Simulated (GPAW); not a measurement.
# TaSeS (P3m1) in GPAW: equation of state with LDA

Aim: the equation of state of TaSeS with LDA.

Program: GPAW 26.7.0. These are calculated values, not measurements. Logs are shortened: lines on timing, memory, paths and dates and some standing lists are left out, and cuts for length are marked. The log counts tension as positive stress, the text compression.

### Step 1. Starting point

Symmetry: P3m1, No. 156, trigonal system. The conventional cell has a = 3.433 Å, b = 3.433 Å, c = 6.400 Å, α = 90.00°, β = 90.00°, γ = 120.00°. Around Ta (site symmetry 3m) lie 3 S at 2.49 Å and 3 Se at 2.62 Å. Around Se (site symmetry 3m) lie 3 Ta at 2.62 Å. S (site symmetry 3m) is surrounded by 3 Ta at 2.49 Å.

The cell comes from a database or a generator and needn't be the stable form of this composition.

### Step 2. Equation of state, LDA

run.py reads:

```python
from ase import Atoms
from ase.eos import EquationOfState
from ase.io import Trajectory
from ase.units import GPa
from gpaw import GPAW, PW

atoms = Atoms(['Ta', 'Se', 'S'],
              cell=[[3.4333277683, 0.0, 0.0],
                    [-1.7166638842, 2.9733490669, 0.0],
                    [0.0, 0.0, 6.39995]],
              scaled_positions=[[0.0, 0.0, 0.010597],
                                [0.6666666667, 0.3333333333, 0.743908],
                                [0.3333333333, 0.6666666667, 0.245495]],
              pbc=True)

traj = Trajectory('eos.traj', 'w')
volumes, energies = [], []
for x in [0.94, 0.96, 0.98, 1.0, 1.02, 1.04, 1.06]:
    a = atoms.copy()
    a.set_cell(atoms.cell * x**(1 / 3), scale_atoms=True)
    calc = GPAW(mode=PW(600),
                xc='LDA',
                kpts={'size': (7, 7, 4), 'gamma': True},
                occupations={'name': 'fermi-dirac', 'width': 0.05},
                nbands=25,
                convergence={'density': 1e-05, 'energy': 1e-05},
                maxiter=150,
                txt=f'eos-{x:.2f}.txt')
    a.calc = calc
    energies.append(a.get_potential_energy(force_consistent=True))
    volumes.append(a.get_volume())
    p = -a.get_stress()[:3].mean() / GPa
    calc.write(f'eos-{x:.2f}.gpw')
    traj.write(a)
    print(f'{x:.2f} {volumes[-1]:10.4f} A^3 {energies[-1]:14.6f} eV {p:9.3f} GPa', flush=True)

v0, e0, B = EquationOfState(volumes, energies, eos='birchmurnaghan').fit()
print(f'V0 = {v0:.4f} A^3, E0 = {e0:.6f} eV, B0 = {B / GPa:.2f} GPa')
```

Potentials or basis: the program's PAW data sets (release 1.2.1) made for this functional, pw.

Launch:

```sh
$ OMP_NUM_THREADS=1 python run.py
```

The program printed:

```text
__  _  _
 | _ |_)|_||  |
 |__||  | ||/\| - 26.7.0

Input parameters:
  mode=PW(ecut=600.0),
  convergence={'density': 1e-05, 'energy': 1e-05},
  kpts=MonkhorstPack(size=(7, 7, 4), gamma=True),
  maxiter=150,
  nbands=25,
  occupations=Occupations(name='fermi-dirac', width=0.05),
  xc=XC(name='LDA')

Diagonalizing LCAO Hamiltonian
Converting LCAO to pw mode

            Se

         S

       Ta

Atoms  # Å, Bohr magnetons
|   | symbol |         x |        y |        z |    initial magnetic moments |
|---|--------|-----------|----------|----------|-----------------------------|
| 0 |     Ta |  0.000000 | 0.000000 | 0.066436 | ( 0.0000,  0.0000,  0.0000) |
| 1 |     Se |  1.681620 | 0.970884 | 4.663784 | ( 0.0000,  0.0000,  0.0000) |
| 2 |      S | -0.000000 | 1.941768 | 1.539082 | ( 0.0000,  0.0000,  0.0000) |

Unit cell  # Å
| periodic |         x |        y |        z |  lengths |     angles |
|----------|-----------|----------|----------|----------|------------|
|      yes |  3.363240 | 0.000000 | 0.000000 | 3.363240 |  90.000000 |
|      yes | -1.681620 | 2.912651 | 0.000000 | 3.363240 |  90.000000 |
|      yes |  0.000000 | 0.000000 | 6.269302 | 6.269302 | 120.000000 |

Number of symmetries: 6
Symmetry operations  # r_c * U_cc + t_c -> r_c
|   | kind |            matrix            |
|---|------|------------------------------|
| 0 |  σ   |  1, 1, 0,  0,-1, 0,  0, 0, 1 |
| 1 |  E   |  1, 0, 0,  0, 1, 0,  0, 0, 1 |
| 2 |  C3  |  0, 1, 0, -1,-1, 0,  0, 0, 1 |
| 3 |  σ   |  0,-1, 0, -1, 0, 0,  0, 0, 1 |
| 4 |  σ   | -1, 0, 0,  1, 1, 0,  0, 0, 1 |
| 5 |  C3  | -1,-1, 0,  1, 0, 0,  0, 0, 1 |

BZ-sampling:
  Number of BZ points: 196
  Number of IBZ points: 28

  Monkhorst-Pack size: [7, 7, 4]
  Monkhorst-Pack shift: [0.0, 0.0, 0.125]

K-points  # in reciprocal-cell coordinates
|     |                                coordinates |     weight |
|-----|--------------------------------------------|------------|
|   0 | (  0.00000000,   0.00000000,   0.00000000) | 0.00510204 |
|   1 | (  0.00000000,   0.00000000,   0.25000000) | 0.01020408 |
|   2 | (  0.00000000,   0.00000000,   0.50000000) | 0.00510204 |
|   3 | (  0.14285714,   0.00000000,  -0.25000000) | 0.03061224 |
|   4 | (  0.14285714,   0.00000000,   0.00000000) | 0.03061224 |
|   5 | (  0.14285714,   0.00000000,   0.25000000) | 0.03061224 |
|   6 | (  0.14285714,   0.00000000,   0.50000000) | 0.03061224 |
|   7 | (  0.28571429,  -0.14285714,   0.00000000) | 0.03061224 |
|   8 | (  0.28571429,  -0.14285714,   0.25000000) | 0.06122449 |
|   9 | (  0.28571429,  -0.14285714,   0.50000000) | 0.03061224 |
| ... |                                            |            |
|  27 | (  0.42857143,   0.42857143,   0.50000000) | 0.03061224 |

Plane wave coefficients: 2066
Cutoff: 600.0 eV

Spin-components: 1 (collinear spins)
Bands:           25
Projectors:      16
Spin-degeneracy: 2
Datatype:        complex128

Parallelization:
  kpt:    1
  domain: 1
  band:   1

Density:
  Valence electrons: 25.0
  Components: 1
  Grid points: [20 20 36]
  Charge: 0.0  # |e|

Potential:
  Grid points: [20 20 36]

species:
  Ta:
    name:    Tantalum
    Z:       73.0
    valence: 13
    core:    60
    charge:  0.0  # [|e|]
    compensation charges:
      type: gauss
      rc: 0.42  # [Å]
      lmax: 2
    cutoffs:
      filter: 2.36  # [Å]
      core: 3.45  # [Å]
    projectors
    | kind |    occ | energy [eV] | rcut [Å] |
    |------|--------|-------------|----------|
    |   5s |  2.000 |     -72.979 |    1.365 |
    |   6s |  2.000 |      -5.599 |    1.365 |
    |   5p |  6.000 |     -39.590 |    1.349 |
    |   6p |  0.000 |      -1.483 |    1.349 |
    |   5d |  3.000 |      -3.794 |    1.307 |
    |    d |        |      23.417 |    1.307 |

    Using partial waves for Ta as LCAO basis

  Se:
    name:    Selenium
    Z:       34.0
    valence: 6
    core:    28
    charge:  0.0  # [|e|]
    compensation charges:
      type: gauss
      rc: 0.27  # [Å]
      lmax: 2
    cutoffs:
      filter: 1.77  # [Å]
      core: 2.67  # [Å]
    projectors
    | kind |    occ | energy [eV] | rcut [Å] |
    |------|--------|-------------|----------|
    |   4s |  2.000 |     -17.472 |    0.847 |
    |   4p |  4.000 |      -6.656 |    1.005 |
    |    s |        |       9.739 |    0.847 |
    |    p |        |      20.555 |    1.005 |
    |    d |        |       0.000 |    0.847 |

    Using partial waves for Se as LCAO basis

  S:
    name:    Sulfur
    Z:       16.0
    valence: 6
    core:    10
    charge:  0.0  # [|e|]
    compensation charges:
      type: gauss
      rc: 0.24  # [Å]
      lmax: 2
    cutoffs:
      filter: 1.77  # [Å]
      core: 1.66  # [Å]
    projectors
    | kind |    occ | energy [eV] | rcut [Å] |
    |------|--------|-------------|----------|
    |   3s |  2.000 |     -17.278 |    0.974 |
    |   3p |  4.000 |      -7.106 |    0.979 |
    |    s |        |       9.933 |    0.974 |
    |    p |        |      20.105 |    0.979 |
    |    d |        |       0.000 |    0.900 |

    Using partial waves for S as LCAO basis

Reference energy: -500764.077166  # eV

eigensolver:
  PPCG
  Converge bands: occupied
  niter=2

density mixing:
  MSR1-Mixer
  Pratt-step length: 0.05
  Maximum mixing coefficient: 0.75
  Old densities: 10
  SVD Regularization: 0.005
  Good broyden scale: 1.0
  Trust region scale: 1.0
  Backstep threshold: 4.0
  History deletion threshold: 6.0
  Fourier metric: weight=20.0, sigma=0.015

occupation numbers:
  Fermi-Dirac:
    width: 0.0500  # eV

poisson solver:
  ecut: 4800.0  # eV

xc functional:
  name: None

convergence criteria:
[... 6 lines left out ...]
|iter     | |      energy | eigst |  dens |
|---------|-|-------------|-------|-------|
|iter:   1| |  -23.027602 | +0.16 |       |
|iter:   2| |  -22.956230 | -1.93 | -1.17 |
|iter:   3| |  -22.661759 | -1.74 | -1.21 |
|iter:   4| |  -22.650855 | -2.52 | -1.62 |
|iter:   5| |  -22.617907 | -3.23 | -1.72 |
|iter:   6| |  -22.617563 | -3.87 | -2.16 |
|iter:   7| |  -22.616948 | -4.74 | -2.74 |
|iter:   8| |  -22.616978 | -5.66 | -3.20 |
|iter:   9| |  -22.616968c| -7.01 | -3.85 |
|iter:  10| |  -22.616968c| -7.53c| -4.55 |
|iter:  11| |  -22.616968c| -8.10c| -5.26c|

Converged in 11 steps
Energy contributions relative to reference atoms: (reference = -500764.077166)

Energy contributions:
  Kinetic:          26.009324
  Coulomb:         -26.449311
  Zero:             -0.182187
  External:          0.000000
  Xc:              -21.984862
  Entropy:          -0.019863
  Spinorbit:         0.000000
  ----------------------------
  Free energy:     -22.626900
  Extrapolated:    -22.616968

dipole moment: (-5.536079, -10.777859, -20.968860)  # |e|*Ang

Fermi level: 7.652
Eigenvalues  # (at kpt = [0.000, 0.000, 0.000])
| band index |      eig [eV] | occ [0-2] |
|------------|---------------|-----------|
|          0 |       -60.822 |     2.000 |
|        ... |               |           |
|          5 |        -5.656 |     2.000 |
|          6 |         0.814 |     2.000 |
|          7 |         3.992 |     2.000 |
|          8 |         3.992 |     2.000 |
|          9 |         6.150 |     2.000 |
|         10 |         7.528 |     1.845 |
[... 8 lines left out ...]
|         19 |        16.922 |     0.000 |
|         20 |        16.922 |     0.000 |
|        ... |               |           |
|         24 |        21.327 |     0.000 |

No gap
No difference between direct/indirect transitions

Stress tensor  # eV/Ang^3
|        x |        y |         z |
|----------|----------|-----------|
| 0.000693 | 0.000000 |  0.000000 |
| 0.000000 | 0.000693 |  0.000000 |
| 0.000000 | 0.000000 | -0.000801 |

# Writing to eos-0.94.gpw (mode='')
```

Run time: 3.4 min. Hardware: 1 thread of AMD EPYC 7R43 (Zen 3), shared host; peak memory 0.29 GiB.

What came out:

| Property | Result |
| --- | --- |
| Equilibrium volume | 20.47 Å³/atom (rough: see the caveat) |
| Bulk modulus at fixed shape and positions | 128 GPa (rough) |

Energy against volume, from the lowest point:
```tsv
volume (Å³/atom)	energy (meV/atom)
20.471	0.00
20.907	3.52
21.342	13.67
21.778	29.75
22.213	51.12
22.649	77.24
23.085	107.59
```

Caveat: the minimum lies near or beyond the end of the volumes run; the cell was scaled at fixed shape and fractional positions, which overstates the stiffness of a crystal with free parameters, most of all of layers and chains. Spin-orbit coupling is left out, which matters for the levels of Ta.
